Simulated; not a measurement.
Several faces are cut from this relaxed crystal of MoIr:

```cif
data_structure
_symmetry_space_group_name_H-M 'Pmma'
_symmetry_Int_Tables_number 51
_cell_length_a 4.4558
_cell_length_b 2.7734
_cell_length_c 4.8430
_cell_angle_alpha 90.000
_cell_angle_beta 90.000
_cell_angle_gamma 90.000
_cell_volume 59.85
loop_
_atom_site_label
_atom_site_type_symbol
_atom_site_symmetry_multiplicity
_atom_site_Wyckoff_symbol
_atom_site_fract_x
_atom_site_fract_y
_atom_site_fract_z
_atom_site_occupancy
Mo1 Mo 2 e 0.25000 0.00000 0.17052 1
Ir1 Ir 2 f 0.25000 0.50000 0.67546 1
```

Miller indices refer to the conventional cell, a = 4.456 Å, b = 2.773 Å, c = 4.843 Å, α = 90.00°, β = 90.00°, γ = 90.00°.

Method: DFT PBE, scalar-relativistic, plane waves, PAW. Cutoff 420 eV, Γ-centred meshes, Gaussian smearing of 0.10 eV, no spin polarisation.

All atoms of each slab relax at the bulk's in-plane cell, with a dipole correction; γ is the mean of a slab's two faces. Bonds are neighbours within 10 % of the shortest distances in the bulk.

**Question.** How do these faces compare: (001), ending in Mo; (100), ending in MoIr?

**Answer.** 
```csv
face,planes,thickness (Å),area (Å²),cut bonds per Å²,γ as cut (J/m²),γ relaxed (J/m²),"work function, top (eV)"
"(001), ending in Mo",12,12.9,12.36,0.486,2.96,2.84,4.12
"(100), ending in MoIr",6,11.1,13.43,0.447,2.70,2.52,4.78
```

Faces whose slabs rebuild by over 0.8 Å, distort in their middle or lose their symmetry through the k mesh, and polar cuts of insulators, are left out. Of the terminations computed for a plane the cheapest is shown.

The slabs are thin, so differences under about 0.05 J/m² or 0.1 eV aren't settled, and faces are 1×1 cells, without the reconstructions that some real ones have. Spin-orbit coupling is left out, which matters for the bands of heavy elements.

The order follows the density of bonds that each cut crosses: the fewer, the cheaper the face.

Wall times, where recorded: PBE single point (4 runs, 4 to 12 atoms), 3.6 s to 1.8 min each; PBE cell relaxation (2 runs, 4 atoms), 71 s to 2.1 min each; PBE relaxation (2 runs, 12 atoms), 4.7 to 6.3 min each. They ran on 4 threads of Arm Neoverse N1 or Arm Neoverse V1. Launch command of the longest: `dft run input.yaml --threads 4 --pin off --max-ram 7168MiB --backend cpu --events-out ev --progress --plain --runs-dir out`. Each time covers all that its run computed. The hosts were shared with other jobs. The program was a development build.
